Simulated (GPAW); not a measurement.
The system is SnAs.

```xyz
2
Lattice="0.0000 2.8405 2.8405 2.8405 0.0000 2.8405 2.8405 2.8405 0.0000" Properties=species:S:1:pos:R:3 pbc="T T T"
Sn    0.0000    0.0000    0.0000
As    2.8405    2.8405    2.8405
```

| Property | Result |
| --- | --- |
| Program | GPAW 26.7.0 |
| Task | single point |
| Functional | PBE |
| Potentials or basis | GPAW PAW data sets (gpaw-data 1.2.1) |
| Cutoff | 600 eV |
| Basis | pw |
| k mesh | 8 × 8 × 8 |
| Occupations | fermi-dirac, width 0.05 eV |
| Spin | no spin polarisation |

On this cell: pressure 4.7 GPa; largest force zero by symmetry; band gap on the k mesh none (metal or under the smearing width).

The same run follows on a disturbed copy (atoms moved at random, drawn with an rms of 0.05 Å):

```
Sn As
1.0
     0.00000    2.84050    2.84050
     2.84050    0.00000    2.84050
     2.84050    2.84050    0.00000
Sn As
1 1
Direct
  0.01115 0.00113 0.99703
  0.50723 0.49538 0.49176
```

Q: What does the disturbed cell give?

A: The energy (extrapolated to zero smearing) moves by +1.1 meV/atom; pressure 4.7 GPa; largest force 0.093 eV/Å; band gap on the k mesh none (metal or under the smearing width).

Forces in eV/Å, atoms in the order of the input:
```
Sn  -0.059 -0.049 -0.052
As   0.059  0.049  0.052
```

Of two timed runs behind this (PBE single point; inputs of 2 atoms), the shorter took 8.8 s of wall time and the longer 2.1 min, on one thread of Arm Neoverse V1 or Intel Xeon 6975P-C (Granite Rapids). The hosts were shared with other jobs, which can slow a run.
